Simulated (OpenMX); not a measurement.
# CdS (Greenockite) (P6_3mc) in OpenMX: further runs

Runs on CdS (Greenockite). Level: LDA. Tasks: band structure, single point, equation of state.

All numbers are computed with OpenMX 3.8.5; they aren't measurements. Logs are shortened: lines on timing, memory, paths and dates and some standing lists are left out, and cuts for length are marked.

**The experiment to reproduce.**

From “Isotope dependence of band-gap energy”, 2008, arxiv:0807.2152, for a bulk crystal of CdS: band gap 2.5809 ± 0.0002 eV.

The runs below are set against these values where they give the same quantity.

### Step 1. The structure

It takes space group P6_3mc (No. 186, hexagonal). The conventional cell has a = 4.150 Å, b = 4.150 Å, c = 6.737 Å, α = 90.00°, β = 90.00°, γ = 120.00°. Cd (site symmetry 3m) has 4 S at 2.53 to 2.54 Å as nearest neighbours. S (site symmetry 3m) is surrounded by 4 Cd at 2.53 to 2.54 Å.

### Step 2. Band structure, LDA

Input file CdS.dat:

```
System.CurrrentDirectory             ./
System.Name                          CdS
DATA.PATH                            ./DFT_DATA13
level.of.stdout                      1
level.of.fileout                     1
Species.Number                       2
<Definition.of.Atomic.Species
  Cd  Cd7.0-s3p2d2           Cd_CA13
  S   S7.0-s2p2d1f1          S_CA13
Definition.of.Atomic.Species>

Atoms.Number                         4
Atoms.SpeciesAndCoordinates.Unit     FRAC
<Atoms.SpeciesAndCoordinates
    1  Cd    0.6666666667    0.3333333333    0.5000000000   6.000  6.000
    2  Cd    0.3333333333    0.6666666667    0.0000000000   6.000  6.000
    3  S     0.6666666667    0.3333333333    0.8750000000   3.000  3.000
    4  S     0.3333333333    0.6666666667    0.3750000000   3.000  3.000
Atoms.SpeciesAndCoordinates>

Atoms.UnitVectors.Unit               Ang
<Atoms.UnitVectors
     4.1500000000    0.0000000000    0.0000000000
    -2.0750000000    3.5940054257    0.0000000000
     0.0000000000    0.0000000000    6.7370000000
Atoms.UnitVectors>

scf.XcType                           LDA
scf.SpinPolarization                 off
scf.ElectronicTemperature            580.226
scf.energycutoff                     500.0
scf.maxIter                          100
scf.EigenvalueSolver                 band
scf.Kgrid                            7 7 5
scf.Mixing.Type                      rmm-diisk
scf.Init.Mixing.Weight               0.05
scf.Min.Mixing.Weight                0.001
scf.Max.Mixing.Weight                0.3
scf.Mixing.History                   25
scf.Mixing.StartPulay                8
scf.criterion                        1.0e-8
scf.stress.tensor                    on
MD.Type                              nomd
Band.dispersion                      on
Band.Nkpath                          9
<Band.kpath
   17   0.000000  0.000000  0.000000    0.500000  0.000000  0.000000  G M
   10   0.500000  0.000000  0.000000    0.333333  0.333333  0.000000  M K
   20   0.333333  0.333333  0.000000    0.000000  0.000000  0.000000  K G
    9   0.000000  0.000000  0.000000    0.000000  0.000000  0.500000  G A
   17   0.000000  0.000000  0.500000    0.500000  0.000000  0.500000  A L
   10   0.500000  0.000000  0.500000    0.333333  0.333333  0.500000  L H
   20   0.333333  0.333333  0.500000    0.000000  0.000000  0.500000  H A
    9   0.500000  0.000000  0.500000    0.500000  0.000000  0.000000  L M
    9   0.333333  0.333333  0.000000    0.333333  0.333333  0.500000  K H
Band.kpath>
```

Potentials or basis: OpenMX 2013 LDA set, Cd7.0-s3p2d2, S7.0-s2p2d1f1, grid cutoff 500 Ry.

The run is started by

```console
$ openmx CdS.dat -nt 1 > CdS.std
```

CdS.out:

```text
Required cutoff energy (Ryd) for 3D-grids = 500.0000
      Used cutoff energy (Ryd) for 3D-grids = 492.9775, 492.9775, 493.2351
  Num. of grids of a-, b-, and c-axes = 48, 48, 90

  Num.Grid1.    48
  Num.Grid2.    48
  Num.Grid3.    90

  Cell_Volume =    678.093965930882 (Bohr^3)
  GridVol     =      0.003270129080 (Bohr^3)
  Cell vectors (bohr) of the grid cell (gtv)
    gtv_a =  0.163382559429,  0.000000000000,  0.000000000000
    gtv_b = -0.081691279715,  0.141493447001,  0.000000000000
    gtv_c =  0.000000000000,  0.000000000000,  0.141456488723
    |gtv_a| =  0.163382559429
    |gtv_b| =  0.163382559429
    |gtv_c| =  0.141456488723

***********************************************************

***********************************************************
                  SCF history at MD= 1
***********************************************************

   SCF=   1  NormRD=  1.000000000000  Uele= -14.993869358472
   SCF=   2  NormRD=  1.468434970513  Uele= -15.065366595371
   SCF=   3  NormRD=  1.426617407933  Uele= -15.081107473820
   SCF=   4  NormRD=  0.741059939207  Uele= -15.357218576474
   SCF=   5  NormRD=  0.433404348994  Uele= -15.492406952668
   SCF=   6  NormRD=  0.291914176334  Uele= -15.553834161085
   SCF=   7  NormRD=  0.208033792532  Uele= -15.583959369476
   SCF=   8  NormRD=  0.150261927884  Uele= -15.600052288463
   SCF=   9  NormRD=  0.011106897516  Uele= -15.624318166139
   SCF=  10  NormRD=  0.001602470704  Uele= -15.627810207335
   SCF=  11  NormRD=  0.000274181678  Uele= -15.627089409764
   SCF=  12  NormRD=  0.000023858616  Uele= -15.627255413111
   SCF=  13  NormRD=  0.000002948803  Uele= -15.627242445856
   SCF=  14  NormRD=  0.000000400520  Uele= -15.627242353498
   SCF=  15  NormRD=  0.000000048238  Uele= -15.627242449764
   SCF=  16  NormRD=  0.000000016303  Uele= -15.627242450753

***********************************************************
        Total energy (Hartree) at MD = 1
***********************************************************

  Uele.        -15.627242450753

  Ukin.         85.878312805587
  UH0.       -1208.274591766502
  UH1.           0.025252511385
  Una.         -71.313893812874
  Unl.          -2.991354839972
  Uxc0.        -17.739088998469
  Uxc1.        -17.739088998469
  Ucore.      1104.671563685945
  Uhub.          0.000000000000
  Ucs.           0.000000000000
  Uzs.           0.000000000000
  Uzo.           0.000000000000
  Uef.           0.000000000000
  UvdW           0.000000000000
  Utot.       -127.482889413369

  Note:
[... 19 lines left out ...]
  (see also PRB 72, 045121(2005) for the energy contributions)

  Chemical potential (Hartree)      -0.190311797487

***********************************************************
           Eigenvalues (Hartree) of SCF KS-eq.
***********************************************************

   Chemical Potential (Hatree) =  -0.19031179748708
   Number of States            =  36.00000000000001
   Eigenvalues
              Up-spin           Down-spin

   kloop=0
   k1=  -0.42857 k2=  -0.42857 k3=  -0.40000

    1   -0.64602357021938  -0.64602357021938
    2   -0.64481417607312  -0.64481417607312
    3   -0.48767848320529  -0.48767848320529
    4   -0.48604963708240  -0.48604963708240
    5   -0.48592947814474  -0.48592947814474
    6   -0.48345483396042  -0.48345483396042
[... 16 lines left out ...]
   23    0.03230365123902   0.03230365123902
   24    0.06184858390854   0.06184858390854
   [... 54 higher levels ...]

   kloop=1
   k1=  -0.42857 k2=  -0.42857 k3=  -0.20000

    1   -0.64722686947094  -0.64722686947094
    2   -0.64404677720640  -0.64404677720640
    3   -0.48853337461955  -0.48853337461955
    4   -0.48744324027877  -0.48744324027877
    5   -0.48326850462562  -0.48326850462562
    6   -0.48171848144055  -0.48171848144055
[... 16 lines left out ...]
   23    0.03236324303180   0.03236324303180
   24    0.07936933494475   0.07936933494475
   [... 54 higher levels ...]

   [... 120 further k-points ...]

   kloop=122
[... 40 lines left out ...]
   sum over m      2.223269275  2.223269275   4.446538550   0.000000000
  px          1   -0.009475833 -0.009475833  -0.018951666   0.000000000
  py          1   -0.009475964 -0.009475964  -0.018951927   0.000000000
  pz          1   -0.009930671 -0.009930671  -0.019861342   0.000000000
   sum over m     -0.028882468 -0.028882468  -0.057764935   0.000000000
   sum over m+mul  2.194386807  2.194386807   4.388773615   0.000000000
  d3z^2-r^2   0    0.011940294  0.011940294   0.023880587   0.000000000
  dx^2-y^2    0    0.010046439  0.010046439   0.020092877   0.000000000
  dxy         0    0.010046420  0.010046420   0.020092839   0.000000000
  dxz         0    0.008877984  0.008877984   0.017755969   0.000000000
  dyz         0    0.008878000  0.008878000   0.017756000   0.000000000
   sum over m      0.049789136  0.049789136   0.099578272   0.000000000
   sum over m+mul  0.049789136  0.049789136   0.099578272   0.000000000
  f5z^2-3r^2  0    0.000122361  0.000122361   0.000244723   0.000000000
  f5xz^2-xr^2 0   -0.000545870 -0.000545870  -0.001091740   0.000000000
  f5yz^2-yr^2 0   -0.000545881 -0.000545881  -0.001091761   0.000000000
  fzx^2-zy^2  0    0.001102658  0.001102658   0.002205317   0.000000000
  fxyz        0    0.001102650  0.001102650   0.002205300   0.000000000
  fx^3-3*xy^2 0   -0.001257792 -0.001257792  -0.002515584   0.000000000
  f3yx^2-y^3  0    0.001706799  0.001706799   0.003413597   0.000000000
   sum over m      0.001684925  0.001684925   0.003369851   0.000000000
   sum over m+mul  0.001684925  0.001684925   0.003369851   0.000000000

    4    S          Up spin      Down spin     Sum           Diff
            multiple
  s           0    0.907476497  0.907476497   1.814952994   0.000000000
   sum over m      0.907476497  0.907476497   1.814952994   0.000000000
  s           1   -0.005160093 -0.005160093  -0.010320186   0.000000000
   sum over m     -0.005160093 -0.005160093  -0.010320186   0.000000000
   sum over m+mul  0.902316404  0.902316404   1.804632809   0.000000000
  px          0    0.741529033  0.741529033   1.483058065   0.000000000
  py          0    0.741528665  0.741528665   1.483057331   0.000000000
  pz          0    0.740211577  0.740211577   1.480423154   0.000000000
   sum over m      2.223269275  2.223269275   4.446538550   0.000000000
  px          1   -0.009475833 -0.009475833  -0.018951666   0.000000000
  py          1   -0.009475964 -0.009475964  -0.018951928   0.000000000
  pz          1   -0.009930671 -0.009930671  -0.019861342   0.000000000
   sum over m     -0.028882468 -0.028882468  -0.057764935   0.000000000
   sum over m+mul  2.194386807  2.194386807   4.388773615   0.000000000
  d3z^2-r^2   0    0.011940294  0.011940294   0.023880587   0.000000000
  dx^2-y^2    0    0.010046439  0.010046439   0.020092877   0.000000000
  dxy         0    0.010046420  0.010046420   0.020092839   0.000000000
  dxz         0    0.008877984  0.008877984   0.017755969   0.000000000
  dyz         0    0.008878000  0.008878000   0.017756000   0.000000000
   sum over m      0.049789136  0.049789136   0.099578272   0.000000000
   sum over m+mul  0.049789136  0.049789136   0.099578272   0.000000000
  f5z^2-3r^2  0    0.000122361  0.000122361   0.000244723   0.000000000
  f5xz^2-xr^2 0   -0.000545870 -0.000545870  -0.001091740   0.000000000
  f5yz^2-yr^2 0   -0.000545881 -0.000545881  -0.001091761   0.000000000
  fzx^2-zy^2  0    0.001102658  0.001102658   0.002205317   0.000000000
  fxyz        0    0.001102650  0.001102650   0.002205300   0.000000000
  fx^3-3*xy^2 0   -0.001257792 -0.001257792  -0.002515584   0.000000000
  f3yx^2-y^3  0    0.001706799  0.001706799   0.003413597   0.000000000
   sum over m      0.001684925  0.001684925   0.003369851   0.000000000
   sum over m+mul  0.001684925  0.001684925   0.003369851   0.000000000

***********************************************************
       xyz-coordinates (Ang) and forces (Hartree/Bohr)
***********************************************************

<coordinates.forces
  4
    1    Cd     2.07500   1.19800   3.36850  -0.000000010493 -0.000037440326 -0.001504852890
    2    Cd    -0.00000   2.39600   0.00000   0.000000011222  0.000037440058 -0.001504852891
    3     S     2.07500   1.19800   5.89488  -0.000000003271 -0.000037439517  0.001501724937
    4     S    -0.00000   2.39600   2.52637   0.000000002541  0.000037439786  0.001501724937
coordinates.forces>

***********************************************************
       Fractional coordinates of the final structure
***********************************************************

     1     Cd     0.66666666670000   0.33333333330000   0.50000000000000
     2     Cd     0.33333333330000   0.66666666670000   0.00000000000000
     3      S     0.66666666670000   0.33333333330000   0.87500000000000
     4      S     0.33333333330000   0.66666666670000   0.37500000000000
```

Run time: 2.9 min. Hardware: 1 thread of Intel Xeon 6975P-C (Granite Rapids), shared host; peak memory 1.3 GiB.

What came out:

```
Free energy             : -3468.9861 eV
Pressure                : -2.7 GPa
Largest force           : 0.077 eV/Å
Band gap on the k mesh  : 1.07 eV, direct
Band gap along the path : 1.07 eV, direct
Mulliken charges        : Cd +0.30; S -0.30 e
```

Forces on the atoms (eV/Å):
```
Cd   0.000 -0.002 -0.077
Cd   0.000  0.002 -0.077
S    0.000 -0.002  0.077
S    0.000  0.002  0.077
```

Levels at the corners of the path, in eV from the valence-band top:
| point | band 16 | band 17 | band 18 | band 19 | band 20 | band 21 |
| --- | --- | --- | --- | --- | --- | --- |
| Γ | -0.05 | 0.00 | 0.00 | 1.07 | 2.68 | 6.28 |
| M | -1.92 | -1.35 | -0.76 | 3.64 | 3.74 | 5.00 |
| K | -1.91 | -1.91 | -1.67 | 4.48 | 4.99 | 4.99 |
| Γ | -0.05 | 0.00 | 0.00 | 1.07 | 2.68 | 6.28 |
| A | -0.41 | -0.41 | -0.41 | 2.73 | 2.73 | 6.11 |
| L | -1.38 | -1.37 | -1.37 | 3.35 | 3.35 | 5.26 |
| H | -2.49 | -1.15 | -1.15 | 4.24 | 4.24 | 6.01 |
| A|L | -0.41 | -0.41 | -0.41 | 2.73 | 2.73 | 6.11 |
| M|K | -1.92 | -1.35 | -0.76 | 3.64 | 3.74 | 5.00 |
| H | -2.49 | -1.15 | -1.15 | 4.24 | 4.24 | 6.01 |

Caveat: Mulliken charges move with the basis; the basis of atomic orbitals isn't converged, which shifts pressures, moduli and gaps.

[end of part 1 of 2]
